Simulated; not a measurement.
Pa:

```xyz
1
Lattice="-1.9625 1.9625 1.6190 1.9625 -1.9625 1.6190 1.9625 1.9625 -1.6190" Properties=species:S:1:pos:R:3 pbc="T T T"
Pa    0.0000    0.0000    0.0000
```

Base run:

* Program: an electronic-structure code
* Functional: PBE
* Potentials or basis: built-in PAW
* Cutoff: 420 eV (not typed: the program's choice for these potentials)
* k mesh: 11 × 11 × 11
* Occupations: fermi-dirac, width 0.05 eV
* Spin: no spin polarisation

Its results: band gap on the k mesh none (metal or under the smearing width); pressure -0.9 GPa.

Task: After a change of settings the same cell gave: band gap on the k mesh none (metal or under the smearing width); pressure 7.5 GPa. Which change was it?
A. hubbard terms from none to Pa f U = 3 eV; hubbard projectors from none to ortho-atomic (the default)
B. functional from PBE to r2SCAN; cutoff from 420 eV (not typed: the program's choice for these potentials) to 500 eV (not typed: the program's choice for these potentials); k mesh from 11 × 11 × 11 to 8 × 8 × 8
C. hubbard terms from none to Pa f U = 4 eV; hubbard projectors from none to ortho-atomic (the default)

Result: A.

Caveats: spin-orbit coupling is left out, which moves the levels of the heavy elements; the magnetic or orbital state may not be the lowest (some runs); U without spin polarisation on a metal has little footing (some runs); the U is typed as a test and isn't derived for this compound (some runs).

Wall-clock times: PBE single point, 1.3 s; PBE+U single point (5 runs), 4.1 to 4.7 s each; r2SCAN band structure, 4.9 s. They ran on 2 threads of Arm Neoverse V2. Launch command: `dft run input.yaml --threads 2 --pin off --max-ram 5632MiB --backend cpu --events-out ev --progress --plain --runs-dir out`. This isn't a like-for-like benchmark. The hosts were shared with other jobs. The program was a development build.
